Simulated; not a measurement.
V3Co (Pm-3n): electronic heat capacity and spin susceptibility from the density of states

Method: DFT PBE, scalar-relativistic, plane waves, PAW.

Plane waves to 420 eV, a k mesh through Γ of 8×8×8 on the computed 8-atom cell and Gaussian smearing (0.10 eV); no spin polarisation.

Relaxed cell: Pm-3n, a = 4.647 Å, b = 4.647 Å, c = 4.647 Å, α = 90.00°, β = 90.00°, γ = 90.00°, 8 atoms in the primitive cell. Whether it is the stable form of this composition wasn't checked.

The density of states at the Fermi level is 5.161 states/eV in the cell of 8 atoms (2 formula units; both spins, tetrahedra on a 12×12×12 mesh).

Question: What Sommerfeld coefficient and Pauli susceptibility does this give?

Answer: Per formula unit N(E_F) = 2.580 states/eV. γ = (π²/3) k_B² N(E_F) N_A = 2.357 mJ/(mol K²) per state/eV, so γ = 6.1 mJ/(mol K²), a mole of formula units. χ_P = μ_B² N(E_F) N_A = 3.23×10⁻⁵ emu/mol per state/eV gives 8.3×10⁻⁵ emu/mol. This is the bare band result: a measured γ of the same phase is as a rule larger by a factor 1 + λ from phonons and spin fluctuations, the spin part of χ is larger by the Stoner factor, and a measured χ also holds orbital and core terms. N(E_F) at one energy is sensitive to the mesh where the density of states has sharp peaks.

Spin polarisation was left out, and a magnetic state may lie lower.

A ferromagnetic start lost its moments in a first run, so spin was left out; other magnetic orders weren't tried.

Cost: 1 run of about 1.6 core-minutes, on Intel Xeon Platinum 8488C (Sapphire Rapids) (shared hosts).